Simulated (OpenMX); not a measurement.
# Ti (P6_3/mmc) in OpenMX: a series of runs, part 2 of 2

OpenMX 3.8.5. The steps go on from the part before.

## 3. Single point, PBE (atom 1 moved by [0.0267, 0.0, 0.0423] A)

The input, Ti.dat:

```
System.CurrrentDirectory             ./
System.Name                          Ti
DATA.PATH                            ./DFT_DATA13
level.of.stdout                      1
level.of.fileout                     0
Species.Number                       1
<Definition.of.Atomic.Species
  Ti  Ti7.0-s2p2d1           Ti_PBE13
Definition.of.Atomic.Species>

Atoms.Number                         2
Atoms.SpeciesAndCoordinates.Unit     FRAC
<Atoms.SpeciesAndCoordinates
    1  Ti    0.6757047122    0.3333333333    0.7590380455   6.000  6.000
    2  Ti    0.3333333333    0.6666666667    0.2500000000   6.000  6.000
Atoms.SpeciesAndCoordinates>

Atoms.UnitVectors.Unit               Ang
<Atoms.UnitVectors
     2.9500000000    0.0000000000    0.0000000000
    -1.4750000000    2.5547749412    0.0000000000
     0.0000000000    0.0000000000    4.6800000000
Atoms.UnitVectors>

scf.XcType                           GGA-PBE
scf.SpinPolarization                 off
scf.ElectronicTemperature            580.226
scf.energycutoff                     560.0
scf.maxIter                          100
scf.EigenvalueSolver                 band
scf.Kgrid                            7 7 5
scf.Mixing.Type                      rmm-diisk
scf.Init.Mixing.Weight               0.05
scf.Min.Mixing.Weight                0.001
scf.Max.Mixing.Weight                0.3
scf.Mixing.History                   25
scf.Mixing.StartPulay                8
scf.criterion                        1.0e-8
MD.Type                              nomd
scf.fixed.grid                       0.000000000000 0.000000000000 0.000000000000
```

Potentials or basis: OpenMX 2013 PBE set, Ti7.0-s2p2d1, grid cutoff 560 Ry.

Run with:

```sh
> openmx Ti.dat -nt 1 > Ti.std
```

Ti.out:

```text
Required cutoff energy (Ryd) for 3D-grids = 560.0000
      Used cutoff energy (Ryd) for 3D-grids = 548.7844, 548.7844, 516.8569
  Num. of grids of a-, b-, and c-axes = 36, 36, 64

  Num.Grid1.    36
  Num.Grid2.    36
  Num.Grid3.    64

  Cell_Volume =    238.021958338136 (Bohr^3)
  GridVol     =      0.002869670601 (Bohr^3)
  Cell vectors (bohr) of the grid cell (gtv)
    gtv_a =  0.154852546286,  0.000000000000,  0.000000000000
    gtv_b = -0.077426273143,  0.134106238927,  0.000000000000
    gtv_c =  0.000000000000,  0.000000000000,  0.138186212915
    |gtv_a| =  0.154852546286
    |gtv_b| =  0.154852546288
    |gtv_c| =  0.138186212915

***********************************************************

***********************************************************
                  SCF history at MD= 1
***********************************************************

   SCF=   1  NormRD=  1.000000000000  Uele= -28.365409251057
   SCF=   2  NormRD=  1.258606760822  Uele= -28.451883227402
   SCF=   3  NormRD=  1.220832820530  Uele= -28.478283289876
   SCF=   4  NormRD=  0.655242607153  Uele= -28.875609269182
   SCF=   5  NormRD=  0.364726309244  Uele= -29.075132467815
   SCF=   6  NormRD=  0.215892347509  Uele= -29.173211406782
   SCF=   7  NormRD=  0.136847396539  Uele= -29.220646388733
   SCF=   8  NormRD=  0.091573526613  Uele= -29.243326362955
   SCF=   9  NormRD=  0.045880880468  Uele= -29.259802411038
   SCF=  10  NormRD=  0.141266868255  Uele= -29.261003368286
   SCF=  11  NormRD=  0.001214587548  Uele= -29.262816724823
   SCF=  12  NormRD=  0.000335655986  Uele= -29.263016158933
   SCF=  13  NormRD=  0.000144523189  Uele= -29.262950636447
   SCF=  14  NormRD=  0.000012996912  Uele= -29.262936332902
   SCF=  15  NormRD=  0.000003040162  Uele= -29.262932559884
   SCF=  16  NormRD=  0.000001490542  Uele= -29.262932112993
   SCF=  17  NormRD=  0.000000195536  Uele= -29.262932163889
   SCF=  18  NormRD=  0.000000005616  Uele= -29.262932180086
   SCF=  19  NormRD=  0.000000000717  Uele= -29.262932180658

***********************************************************
        Total energy (Hartree) at MD = 1
***********************************************************

  Uele.        -29.262932180658

  Ukin.         47.409837357190
  UH0.       -1459.045691876817
  UH1.           0.011563065421
  Una.         -67.926904716196
  Unl.          11.625331897472
  Uxc0.         -8.541676801030
  Uxc1.         -8.541676801030
  Ucore.      1366.406599365207
  Uhub.          0.000000000000
  Ucs.           0.000000000000
  Uzs.           0.000000000000
  Uzo.           0.000000000000
  Uef.           0.000000000000
  UvdW           0.000000000000
  Utot.       -118.602618509784

  Note:
[... 19 lines left out ...]
  (see also PRB 72, 045121(2005) for the energy contributions)

  Chemical potential (Hartree)      -0.237067342760

***********************************************************
           Eigenvalues (Hartree) of SCF KS-eq.
***********************************************************

   Chemical Potential (Hatree) =  -0.23706734276033
   Number of States            =  24.00000000000005
   Eigenvalues
              Up-spin           Down-spin

   kloop=0
   k1=  -0.42857 k2=  -0.42857 k3=  -0.40000

    1   -2.33457948775252  -2.33457948775252
    2   -2.33417289150454  -2.33417289150454
    3   -1.47277247080723  -1.47277247080723
    4   -1.47131548241141  -1.47131548241141
    5   -1.46196369456351  -1.46196369456351
    6   -1.45985516787922  -1.45985516787922
[... 12 lines left out ...]
   19   -0.07334988670638  -0.07334988670638
   20   -0.05243644206183  -0.05243644206183
   [... 6 higher levels ...]

   kloop=1
   k1=  -0.42857 k2=  -0.42857 k3=  -0.20000

    1   -2.33487943251324  -2.33487943251324
    2   -2.33391486039320  -2.33391486039320
    3   -1.47177025595006  -1.47177025595006
    4   -1.46829795225656  -1.46829795225656
    5   -1.46422251137063  -1.46422251137063
    6   -1.46027904111520  -1.46027904111520
[... 12 lines left out ...]
   19   -0.07496598860573  -0.07496598860573
   20   -0.03187088167039  -0.03187088167039
   [... 6 higher levels ...]

   [... 120 further k-points ...]

   kloop=122
   k1=   0.00000 k2=  -0.00000 k3=   0.00000

    1   -2.34002444758555  -2.34002444758555
    2   -2.33452262629690  -2.33452262629690
    3   -1.47590539858747  -1.47590539858747
    4   -1.45461174688276  -1.45461174688276
    5   -1.45438653600616  -1.45438653600616
    6   -1.45330450618927  -1.45330450618927
[... 12 lines left out ...]
   19   -0.13096786197498  -0.13096786197498
   20   -0.12757860616298  -0.12757860616298
   [... 6 higher levels ...]

***********************************************************
                   Mulliken populations
***********************************************************

  Total spin moment (muB)   0.000000000

                    Up spin      Down spin     Sum           Diff
      1   Ti      5.999999388  5.999999388  11.999998775   0.000000000
      2   Ti      6.000000612  6.000000612  12.000001225   0.000000000

 Sum of MulP: up   =    12.00000 down          =    12.00000
              total=    24.00000 ideal(neutral)=    24.00000

  Decomposed Mulliken populations

    1   Ti          Up spin      Down spin     Sum           Diff
            multiple
  s           0    0.989804875  0.989804875   1.979609750   0.000000000
   sum over m      0.989804875  0.989804875   1.979609750   0.000000000
  s           1    0.355544110  0.355544110   0.711088219   0.000000000
   sum over m      0.355544110  0.355544110   0.711088219   0.000000000
   sum over m+mul  1.345348984  1.345348984   2.690697969   0.000000000
  px          0    0.984946955  0.984946955   1.969893911   0.000000000
  py          0    0.984959561  0.984959561   1.969919122   0.000000000
  pz          0    0.984861020  0.984861020   1.969722040   0.000000000
   sum over m      2.954767536  2.954767536   5.909535073   0.000000000
  px          1    0.071092287  0.071092287   0.142184574   0.000000000
  py          1    0.071113010  0.071113010   0.142226021   0.000000000
  pz          1    0.068864522  0.068864522   0.137729044   0.000000000
   sum over m      0.211069819  0.211069819   0.422139639   0.000000000
   sum over m+mul  3.165837356  3.165837356   6.331674712   0.000000000
  d3z^2-r^2   0    0.333040880  0.333040880   0.666081761   0.000000000
  dx^2-y^2    0    0.312774500  0.312774500   0.625549000   0.000000000
  dxy         0    0.313822838  0.313822838   0.627645677   0.000000000
  dxz         0    0.264662639  0.264662639   0.529325277   0.000000000
  dyz         0    0.264512190  0.264512190   0.529024380   0.000000000
   sum over m      1.488813047  1.488813047   2.977626095   0.000000000
   sum over m+mul  1.488813047  1.488813047   2.977626095   0.000000000

    2   Ti          Up spin      Down spin     Sum           Diff
            multiple
  s           0    0.989805191  0.989805191   1.979610382   0.000000000
   sum over m      0.989805191  0.989805191   1.979610382   0.000000000
  s           1    0.355543556  0.355543556   0.711087112   0.000000000
   sum over m      0.355543556  0.355543556   0.711087112   0.000000000
   sum over m+mul  1.345348747  1.345348747   2.690697494   0.000000000
  px          0    0.984948629  0.984948629   1.969897258   0.000000000
  py          0    0.984960511  0.984960511   1.969921022   0.000000000
  pz          0    0.984860872  0.984860872   1.969721744   0.000000000
   sum over m      2.954770012  2.954770012   5.909540024   0.000000000
  px          1    0.071090281  0.071090281   0.142180561   0.000000000
  py          1    0.071114317  0.071114317   0.142228635   0.000000000
  pz          1    0.068866768  0.068866768   0.137733537   0.000000000
   sum over m      0.211071366  0.211071366   0.422142733   0.000000000
   sum over m+mul  3.165841378  3.165841378   6.331682757   0.000000000
  d3z^2-r^2   0    0.333025317  0.333025317   0.666050634   0.000000000
  dx^2-y^2    0    0.312779350  0.312779350   0.625558700   0.000000000
  dxy         0    0.313811621  0.313811621   0.627623241   0.000000000
  dxz         0    0.264676574  0.264676574   0.529353148   0.000000000
  dyz         0    0.264517626  0.264517626   0.529035251   0.000000000
   sum over m      1.488810487  1.488810487   2.977620974   0.000000000
   sum over m+mul  1.488810487  1.488810487   2.977620974   0.000000000

***********************************************************
       xyz-coordinates (Ang) and forces (Hartree/Bohr)
***********************************************************

<coordinates.forces
  2
    1    Ti     1.50166   0.85159   3.55230  -0.000718025588 -0.000473129792 -0.002659976820
    2    Ti    -0.00000   1.70318   1.17000   0.000671299008  0.000463847122  0.002660512085
coordinates.forces>

***********************************************************
       Fractional coordinates of the final structure
***********************************************************

     1     Ti     0.67570471220000   0.33333333330000   0.75903804550000
     2     Ti     0.33333333330000   0.66666666670000   0.25000000000000
```

Hardware: 1 thread of Intel Xeon 6975P-C (Granite Rapids), shared host.

What came out:

* Free energy: -3227.3659 eV
* Largest force: 0.144 eV/Å
* Band gap on the k mesh: none (metal or under the smearing width)

Forces on the atoms (eV/Å):
```
Ti  -0.037 -0.024 -0.137
Ti   0.035  0.024  0.137
```

Caveat: the basis of atomic orbitals isn't converged, which shifts pressures, moduli and gaps.

## 4. Single point, PBE (atom 1 moved by [-0.0267, 0.0, -0.0423] A)

Changes to Ti.dat since step 3:

```diff
@@ -13,3 +13,3 @@
 <Atoms.SpeciesAndCoordinates
-    1  Ti    0.6757047122    0.3333333333    0.7590380455   6.000  6.000
+    1  Ti    0.6576286212    0.3333333333    0.7409619545   6.000  6.000
     2  Ti    0.3333333333    0.6666666667    0.2500000000   6.000  6.000
```

Run with:

```sh
> openmx Ti.dat -nt 1 > Ti.std
```

Hardware: 1 thread of Intel Xeon 6975P-C (Granite Rapids), shared host.

It converged, with:

```yaml
Free_energy: -3227.3658 eV
Largest_force: 0.145 eV/Å
Band_gap_on_the_k_mesh: none (metal or under the smearing width)
```

Forces on the atoms (eV/Å):
```
Ti   0.042 -0.024  0.137
Ti  -0.040  0.024 -0.137
```

Levels at points of the mesh, in eV from the Fermi level:
```csv
k point,band 9,band 10,band 11,band 12,band 13,band 14,band 15,band 16
"(0.00, 0.00, 0.00)",-5.90,-2.59,0.63,0.66,0.71,0.94,1.11,1.13
```

Caveat: the basis of atomic orbitals isn't converged, which shifts pressures, moduli and gaps.

## 5. The runs side by side

```csv
cell,gap on the mesh (eV),largest force (eV/Å)
as given,none,0.03
"atom 1 moved by [0.0267, 0.0, 0.0423] A",none,0.14
"atom 1 moved by [-0.0267, 0.0, -0.0423] A",none,0.15
```

Alike in all rows: task single point; level PBE; potentials or basis OpenMX 2013 PBE set, Ti7.0-s2p2d1, grid cutoff 560 Ry; no spin polarisation; k mesh 7 × 7 × 5; smearing fermi-dirac 0.05 eV.

Caveats: the basis of atomic orbitals isn't converged, which shifts pressures, moduli and gaps.

Absolute energies hang on the potentials; compare differences alone.
